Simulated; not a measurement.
YSi:

```
Y Si
1.0
     2.14330   -5.28377    0.00000
     2.14330    5.28377    0.00000
     0.00000    0.00000    3.83365
Y Si
2 2
Direct
  0.85937 0.14063 0.25000
  0.14063 0.85937 0.75000
  0.57552 0.42448 0.25000
  0.42448 0.57552 0.75000
```

The cell is a database's computed one.

- Program: an electronic-structure code
- Task: relaxation of cell and atoms
- Functional: PBEsol
- Dispersion: D3(BJ)
- Potentials or basis: built-in PAW
- Cutoff: 420 eV (not typed: the program's choice for these potentials)
- k mesh: 7 × 7 × 7
- Occupations: fermi-dirac, width 0.05 eV
- Spin: no spin polarisation

At the start: volume 21.71 Å³/atom.

Task: Where does the relaxation end?

Result: It ends after 5 steps and the volume is 20.37 Å³/atom (-6.1 %); space group Cmcm (No. 63, to 0.05 Å).

Step by step:
```csv
step,energy change (eV),largest force (eV/Å),volume (Å³)
1,0.0000,0.0619,86.83
2,-0.0997,0.0511,82.15
3,-0.1019,0.0272,81.48
4,-0.1021,0.0044,81.49
5,-0.1017,0.0044,81.49
```

Final structure:
```xyz
4
Lattice="2.0909 -5.1711 0.0000 2.0909 5.1711 0.0000 0.0000 0.0000 3.7687" Properties=species:S:1:pos:R:3 pbc="T T T"
Y     2.0909   -3.7143    0.9422
Y     2.0909    3.7143    2.8265
Si    2.0909   -0.7867    0.9422
Si    2.0909    0.7867    2.8265
```

Caveat: the plane-wave basis is chosen anew once the cell has moved, so the energies of steps on either side of that aren't comparable; the PAW data sets come from PBE, with cores solved anew for the run's functional, which leaves a small shift of forces and pressure.

Time and hardware: the PBEsol+D3(BJ) cell relaxation behind this (4 atoms in its input) took 27 s of wall time on 2 threads of Arm Neoverse N1, with a peak memory of 0.42 GiB. Command: `dft run input.yaml --threads 2 --pin off --max-ram 5120MiB --backend cpu --events-out ev --progress --plain --runs-dir out`. The host was shared, and the program was a development build.
